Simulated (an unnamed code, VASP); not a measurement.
# One calculation of GeSe, two programs

File INCAR:

```
  PREC = Accurate
  ENCUT = 520
  EDIFF = 1E-7
  ISMEAR = -1
  SIGMA = 0.05
  LREAL = False
  LASPH = True
  NELM = 100
  ALGO = Normal
  ISIF = 2
  LWAVE = False
  LCHARG = False
  GGA = PE
  NBANDS = 17
```

The input KPOINTS:

```
regular mesh
0
Gamma
  8 8 8
```

The input POSCAR:

```
GeSe
1.0
    0.0000000000      2.8084536552      2.8084536552
    2.8084536552      0.0000000000      2.8084536552
    2.8084536552      2.8084536552      0.0000000000
Se Ge
1 1
Direct
    0.5097740000      0.4811910000      0.5041580000
   -0.0205410000      0.0114870000     -0.0035740000
```

Contents of input.yaml:

```yaml
crystal:
  lattice:
    - [0.0, 2.8084536552, 2.8084536552]
    - [2.8084536552, 0.0, 2.8084536552]
    - [2.8084536552, 2.8084536552, 0.0]
  atoms:
    - { symbol: Se, position: [0.509774, 0.481191, 0.504158] }
    - { symbol: Ge, position: [-0.020541, 0.011487, -0.003574] }
hamiltonian:
  xc: pbe
  pseudopotentials: { kind: paw }
kpoints:
  mp_grid: { grid: [8, 8, 8] }
scf:
  occupations: { method: fermi_dirac, width: 0.05 }
output:
  forces: true
  stress: true
  eigenvalues: true
  write_density: true
  write_potential: true
  elf: true
  volumetric_format: npy
```

Change from the starting cell: atoms moved at random, drawn with an rms of 0.05 Å.

Alike in both runs: task single point; functional PBE; k mesh 8 × 8 × 8; occupations fermi-dirac, width 0.05 eV; no spin polarisation.

|  | VASP | unnamed code |
| --- | --- | --- |
| version | VASP 6.6.1 | unnamed code |
| potentials or method | VASP PAW PBE potentials, release 64 (Se, Ge_d) | unnamed-code PAW |
| plane-wave cutoff (eV) | 520 | 420 |
| valence electrons in the cell | 20 | 30 |

|  | VASP | unnamed code | unnamed code less VASP |
| --- | --- | --- | --- |
| gap on the k mesh at the Fermi level (eV) | 0.18 | 0.17 | -0.002 |
| least direct gap on the mesh (eV) | 0.18 | 0.17 | -0.002 |
| pressure (GPa) | 1.8 | 1.8 | -0.06 |
| largest component of the traceless stress (GPa) | 0.23 | 0.24 | +0.002 |
| rms of the force components (eV/Å) | 0.049 | 0.052 | +0.0025 |

Atom by atom the forces differ by 0.003 eV/Å (rms over components). The two sets of potentials don't hold the same shells in valence.

A k mesh can miss the band edges.

Run times:

|  | VASP | unnamed code |
| --- | --- | --- |
| wall time | not given | 8.8 s |
| run on | 1 core | 1 thread |
| processor | Intel Xeon Platinum 8488C (Sapphire Rapids) | Intel Xeon at 2.3 GHz |
| launch command | `mpirun -np 1 vasp_std > vasp.out` | `dft run input.yaml --threads 1 --pin off --max-ram 3584MiB --backend cpu --events-out ev --progress --plain --runs-dir out` |

Each run was timed once on a shared host, so it is rough. A run may also have computed things that aren't shown. The unnamed code was a development build. These times show the scale of the cost.
